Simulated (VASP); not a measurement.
# TiS2 (Fd-3m) in VASP: notebook

The runs below take TiS2 through single point, with PBE.

Program: VASP 6.6.1. These are calculated values, not measurements. Logs are shortened: lines on timing, memory, paths and dates and some standing lists are left out, and cuts for length are marked.

## Step 1: The crystal as given

The structure is cubic, space group Fd-3m (No. 227). The conventional cell has a = 9.831 Å, b = 9.831 Å, c = 9.831 Å, α = 90.00°, β = 90.00°, γ = 90.00°. Ti (site symmetry -3m) is surrounded by 6 S at 2.43 Å. S (site symmetry 3m) is surrounded by 3 Ti at 2.43 Å.

Measurements of this composition are mostly on another form, of space group No. 164.

## Step 2: Single point, PBE

Contents of INCAR:

```
SYSTEM = TiS2
PREC = Accurate ; ENCUT = 520
EDIFF = 1E-6 ; ISMEAR = 0
SIGMA = 0.1 ; LREAL = .False.
LASPH = .True. ; NELM = 100
ALGO = Fast ; ISIF = 2
LWAVE = .False. ; LCHARG = .False.
GGA = PE ; NBANDS = 60
```

Contents of KPOINTS:

```
regular mesh
0
Gamma
  6 6 6
  0 0 0
```

Contents of POSCAR:

```
TiS2
1.0
    0.0000000000      4.9153215599      4.9153215599
    4.9153215599      0.0000000000      4.9153215599
    4.9153215599      4.9153215599      0.0000000000
Ti S
4 8
Direct
    0.1250000000      0.1250000000      0.6250000000
    0.1250000000      0.6250000000      0.1250000000
    0.6250000000      0.1250000000      0.1250000000
    0.1250000000      0.1250000000      0.1250000000
    0.3725289342      0.3725289342      0.3725289342
    0.3675868025      0.8774710658      0.8774710658
    0.8774710658      0.8774710658      0.3675868025
    0.8774710658      0.3675868025      0.8774710658
    0.8774710658      0.8774710658      0.8774710658
    0.8824131975      0.3725289342      0.3725289342
    0.3725289342      0.8824131975      0.3725289342
    0.3725289342      0.3725289342      0.8824131975
```

Potentials or basis: VASP PAW PBE potentials, release 64 (Ti_sv, S).

Launch:

```sh
> cat potpaw_PBE.64/Ti_sv/POTCAR potpaw_PBE.64/S/POTCAR > POTCAR
> mpirun -np 1 vasp_std > vasp.out
```

OUTCAR:

```text
SYSTEM = TiS2
   PREC = Accurate
   ENCUT = 520
   EDIFF = 1E-6
   ISMEAR = 0
   LREAL = .False.
   LASPH = .True.
   NELM = 100
   ISIF = 2
   GGA = PE

 ion  position               nearest neighbor table
   1  0.125  0.125  0.625-   6 2.43   8 2.43  10 2.43  11 2.43   5 2.43   9 2.43
   2  0.125  0.625  0.125-   6 2.43   7 2.43  10 2.43  12 2.43   5 2.43   9 2.43
   3  0.625  0.125  0.125-   7 2.43   8 2.43  11 2.43  12 2.43   5 2.43   9 2.43
   4  0.125  0.125  0.125-   6 2.43   7 2.43   8 2.43  10 2.43  11 2.43  12 2.43
   5  0.373  0.373  0.373-   2 2.43   3 2.43   1 2.43
   6  0.368  0.877  0.877-   1 2.43   2 2.43   4 2.43
   7  0.877  0.877  0.368-   2 2.43   3 2.43   4 2.43
   8  0.877  0.368  0.877-   1 2.43   3 2.43   4 2.43
   9  0.877  0.877  0.877-   2 2.43   3 2.43   1 2.43
  10  0.882  0.373  0.373-   1 2.43   2 2.43   4 2.43
  11  0.373  0.882  0.373-   1 2.43   3 2.43   4 2.43
  12  0.373  0.373  0.882-   2 2.43   3 2.43   4 2.43

  LATTYP: Found a face centered cubic cell.
 ALAT       =     9.8306431198

  Lattice vectors:

 A1 = (   0.0000000000,   4.9153215599,   4.9153215599)
 A2 = (   4.9153215599,   0.0000000000,   4.9153215599)
 A3 = (   4.9153215599,   4.9153215599,   0.0000000000)

Analysis of symmetry for initial positions (statically):
=====================================================================
 Subroutine PRICEL returns:
 Original cell was already a primitive cell.

 Routine SETGRP: Setting up the symmetry group for a
 face centered cubic supercell.

 Subroutine GETGRP returns: Found 48 space group operations
 (whereof 24 operations were pure point group operations)
 out of a pool of 48 trial point group operations.

The static configuration has the point symmetry T_d .
 The point group associated with its full space group is O_h .

Analysis of symmetry for dynamics (positions and initial velocities):
=====================================================================
 Subroutine PRICEL returns:
 Original cell was already a primitive cell.

 Routine SETGRP: Setting up the symmetry group for a
 face centered cubic supercell.

 Subroutine GETGRP returns: Found 48 space group operations
 (whereof 24 operations were pure point group operations)
 out of a pool of 48 trial point group operations.

The dynamic configuration has the point symmetry T_d .
 The point group associated with its full space group is O_h .

 Subroutine INISYM returns: Found 48 space group operations
 (whereof 24 operations are pure point group operations),
 and found     1 'primitive' translations

[... 121 lines left out ...]
   EFERMI_NEDOS =   21; number of points for ismear=-14 and -15
   IALGO  =     68    algorithm
   IMIX   =      4    mixing-type and parameters
     AMIX     =   0.40;   BMIX     =  1.00
     AMIX_MAG =   1.60;   BMIX_MAG =  1.00
  volume/ion in A,a.u.               =      19.79       133.57
  Fermi-wavevector in a.u.,A,eV,Ry     =   1.210422  2.287365 19.934172  1.465120
  Thomas-Fermi vector in A             =   2.345969
   LORBIT       =      0    0 simple, 1 ext, 2 COOP (PROOUT), +10 PAW based schemes
   GGA     = PE    functional components
   LHFCALC =     F    Hartree Fock is set to
   AEXX    =    0.0000 exact exchange contribution
   IVDW    =     0    specifies the selected vdW correction
   LEPSILON=     F    determine dielectric tensor
   LRPA    =     F    only Hartree local field effects (RPA)
 non-spin polarized calculation
 RMM-DIIS sequential band-by-band and
 Gauss-broadening in eV      SIGMA  =   0.10
  energy-cutoff  :      520.00
  volume of cell :      237.51
 maximum number of plane-waves:      6434
 NGX is ok and might be reduce to    54
   NGX = 25   NGY = 25   NGZ = 25

 number of electron      96.0000013 magnetization

 Free energy of the ion-electron system (eV)
  ---------------------------------------------------
  ext. energy  EPLUGINS =         0.00000000
  ---------------------------------------------------
  free energy    TOTEN  =       -79.58373316 eV

  energy without entropy =      -79.58202100  energy(sigma->0) =      -79.58287708

 E-fermi :   4.9470     XC(G=0):  -9.8920

 val. band max:        4.7672492293   @ k =   0.1667   0.0000   0.0000
 cond. band min:       5.0415468354   @ k =   0.0000   0.0000   0.0000
 fundamental gap:      0.2742976061
 Fermi energy:         4.9469660007

 k-point     1 :       0.0000    0.0000    0.0000
  band No.  band energies     occupation
      1     -52.6568      2.00000
      2     -52.6476      2.00000
      3     -52.6476      2.00000
      4     -52.6476      2.00000
      5     -28.9736      2.00000
      6     -28.9112      2.00000
[... 997 lines left out ...]
     59       6.9562      0.00000
     60       7.6431      0.00000

------------------------ aborting loop because EDIFF is reached ----------------------------------------

  FORCE on cell =-STRESS in cart. coord.  units (eV):
  Direction    XX          YY          ZZ          XY          YZ          ZX
  --------------------------------------------------------------------------------------
  -------------------------------------------------------------------------------------
  Total       -0.1471820     -0.1471820     -0.1471820     -0.0000000      0.0000000      0.0000000
  in kB       -0.9928402     -0.9928402     -0.9928402     -0.0000000      0.0000000      0.0000000
  external PRESSURE =      -0.9928402 kB  Pullay stress =       0.0000000 kB

 VOLUME and BASIS-vectors are now :
 -----------------------------------------------------------------------------
  energy-cutoff  :      520.00
  volume of cell :      237.51
      direct lattice vectors                 reciprocal lattice vectors
     0.000000000  4.915321560  4.915321560    -0.101722745  0.101722745  0.101722745
     4.915321560  0.000000000  4.915321560     0.101722745 -0.101722745  0.101722745
     4.915321560  4.915321560  0.000000000     0.101722745  0.101722745 -0.101722745

 POSITION                                       TOTAL-FORCE (eV/Angst)
 -----------------------------------------------------------------------------------
      3.68649      3.68649      1.22883        -0.000000     -0.000000     -0.000000
      3.68649      1.22883      3.68649        -0.000000     -0.000000     -0.000000
      1.22883      3.68649      3.68649        -0.000000     -0.000000     -0.000000
      1.22883      1.22883      1.22883        -0.000000     -0.000000     -0.000000
      3.66220      3.66220      3.66220         0.004952      0.004952      0.004952
      8.62610      6.11986      6.11986        -0.004952      0.004952      0.004952
      6.11986      6.11986      8.62610         0.004952      0.004952     -0.004952
      6.11986      8.62610      6.11986         0.004952     -0.004952      0.004952
      8.62610      8.62610      8.62610        -0.004952     -0.004952     -0.004952
      3.66220      6.16844      6.16844         0.004952     -0.004952     -0.004952
      6.16844      3.66220      6.16844        -0.004952      0.004952     -0.004952
      6.16844      6.16844      3.66220        -0.004952     -0.004952      0.004952
 -----------------------------------------------------------------------------------
    total drift:                                0.000000      0.000000      0.000000

  FREE ENERGIE OF THE ION-ELECTRON SYSTEM (eV)
  ---------------------------------------------------
  free  energy   TOTEN  =       -79.5837331630 eV

  energy  without entropy=      -79.5820209977  energy(sigma->0) =      -79.58287708
```

stdout:

```text
POSCAR found type information on POSCAR TiS
 POSCAR found :  2 types and      12 ions
 scaLAPACK will be used
 LDA part: xc-table for (Slater+PW92), standard interpolation
 POSCAR, INCAR and KPOINTS ok, starting setup
 FFT: planning ... GRIDC
 FFT: planning ... GRID_SOFT
 FFT: planning ... GRID
 WAVECAR not read
 entering main loop
WARNING in EDDRMM: call to ZHEGV failed, returncode =   6  3     47
WARNING in EDDRMM: call to ZHEGV failed, returncode =   6  3     39
WARNING in EDDRMM: call to ZHEGV failed, returncode =   6  3     50
WARNING in EDDRMM: call to ZHEGV failed, returncode =   6  3      9
WARNING in EDDRMM: call to ZHEGV failed, returncode =   6  3     44
```

It took 12 min on 1 thread of Intel Xeon Platinum 8488C (Sapphire Rapids), shared host; peak memory 0.49 GiB.

What came out:

```
Free energy            : -79.5837 eV
Pressure               : -0.1 GPa
Largest force          : 0.009 eV/Å
Band gap on the k mesh : none (metal or under the smearing width)
```

Forces on the atoms (eV/Å):
```
Ti   0.000  0.000  0.000
Ti   0.000  0.000  0.000
Ti   0.000  0.000  0.000
Ti   0.000  0.000  0.000
S    0.005  0.005  0.005
S   -0.005  0.005  0.005
S    0.005  0.005 -0.005
S    0.005 -0.005  0.005
S   -0.005 -0.005 -0.005
S    0.005 -0.005 -0.005
S   -0.005  0.005 -0.005
S   -0.005 -0.005  0.005
```

Levels at points of the mesh, in eV from the Fermi level:
| k point | band 46 | band 47 | band 48 | band 49 | band 50 | band 51 |
| --- | --- | --- | --- | --- | --- | --- |
| (0.00, 0.00, 0.00) | -0.26 | -0.26 | 0.09 | 0.09 | 0.09 | 0.36 |
| (0.50, 0.00, 0.00) | -1.11 | -0.43 | -0.43 | 0.46 | 0.46 | 1.00 |
| (0.50, 0.50, 0.00) | -1.19 | -0.86 | -0.86 | 0.45 | 0.45 | 1.14 |

## Step 3: Single point, PBE

Contents of INCAR:

```
SYSTEM = TiS2
ALGO = Fast ; EDIFF = 1E-6
ENCUT = 520 ; GGA = PE
ISIF = 2 ; ISMEAR = 0
LASPH = .TRUE. ; LCHARG = .FALSE.
LREAL = .FALSE. ; LWAVE = .FALSE.
NBANDS = 60 ; NELM = 100
PREC = Accurate ; SIGMA = 0.1
```

Contents of KPOINTS:

```
k-points
0
G
  6 6 6
  0 0 0
```

POSCAR is that of step 2.

Potentials or basis: VASP PAW PBE potentials, release 64 (Ti_sv, S).

Launch:

```sh
> cat potpaw_PBE.64/Ti_sv/POTCAR potpaw_PBE.64/S/POTCAR > POTCAR
> mpirun -np 1 vasp_std > vasp.out
```

Wall time 11 min (1 thread of Intel Xeon Platinum 8488C (Sapphire Rapids), shared host); peak memory 0.49 GiB.

It converged, with:

```
Free energy            : -79.5837 eV
Pressure               : -0.1 GPa
Largest force          : 0.009 eV/Å
Band gap on the k mesh : none (metal or under the smearing width)
```

Forces in eV/Å, atoms in the order of the input:
```
Ti   0.000  0.000  0.000
Ti   0.000  0.000  0.000
Ti   0.000  0.000  0.000
Ti   0.000  0.000  0.000
S    0.005  0.005  0.005
S   -0.005  0.005  0.005
S    0.005  0.005 -0.005
S    0.005 -0.005  0.005
S   -0.005 -0.005 -0.005
S    0.005 -0.005 -0.005
S   -0.005  0.005 -0.005
S   -0.005 -0.005  0.005
```

Levels at points of the mesh, in eV from the Fermi level:
| k point | band 45 | band 46 | band 47 | band 48 | band 49 | band 50 | band 51 | band 52 |
| --- | --- | --- | --- | --- | --- | --- | --- | --- |
| (0.00, 0.00, 0.00) | -1.50 | -0.26 | -0.26 | 0.09 | 0.09 | 0.09 | 0.36 | 0.86 |
| (0.50, 0.00, 0.00) | -1.32 | -1.11 | -0.43 | -0.43 | 0.46 | 0.46 | 1.00 | 1.26 |
| (0.50, 0.50, 0.00) | -1.19 | -1.19 | -0.86 | -0.86 | 0.45 | 0.45 | 1.14 | 1.14 |
